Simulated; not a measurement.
**ScCu2 under changes of volume**

One of the cells (14.891 Å³/atom); the others are scaled copies at fixed shape and fractional positions:

```
Cu Sc
1.0
    -1.63793    1.63793    4.16291
     1.63793   -1.63793    4.16291
     1.63793    1.63793   -4.16291
Cu Sc
2 1
Direct
  0.32616 0.32616 0.00000
  0.67384 0.67384 0.00000
  0.00000 0.00000 0.00000
```

The cell comes from a database or a generator and needn't be the stable form of this composition.

```yaml
Program: an electronic-structure code
Functional: PBE
Potentials_or_basis: built-in PAW
Cutoff: "420 eV (not typed: the program's choice for these potentials)"
k_mesh: 11 × 11 × 11
Occupations: fermi-dirac, width 0.05 eV
Spin: no spin polarisation
```

```tsv
volume (Å³/atom)	energy over the lowest point (meV/atom)	pressure (GPa)	largest force (eV/Å)
13.998	38.71	10.7	0.022
14.295	21.69	7.7	0.021
14.593	?	?	?
14.891	2.84	2.6	0.020
15.189	0.00	0.5	0.020
15.487	0.97	-1.4	0.021
15.785	5.35	-3.2	0.022
```

Q: What does the run at 14.593 Å³/atom give?

A: Energy over the lowest point 9.90 meV/atom; pressure 5.0 GPa; largest force 0.020 eV/Å.

Worked out: A Birch-Murnaghan fit of order 3 (a polynomial in V^(-2/3)) to the other rows has its minimum at 15.26 Å³/atom with B0 = V·E''(V) = 102 GPa and B' = 4.6 at fixed shape and positions, which overstates the stiffness. It gives 9.90 meV/atom at 14.593 Å³/atom, against the run's 9.90, and -dE/dV = 5.0 GPa, against 5.0.

Energies are extrapolated to zero smearing.

Timing: 7 timed runs behind this (PBE single point; inputs of 3 atoms) took 2.8 to 4.8 s of wall time each (median 3.3 s), on 2 threads of Arm Neoverse V2. Launch command: `dft run input.yaml --threads 2 --pin off --max-ram 5120MiB --backend cpu --events-out ev --progress --plain --runs-dir out`. The hosts were shared with other jobs. The program was a development build.
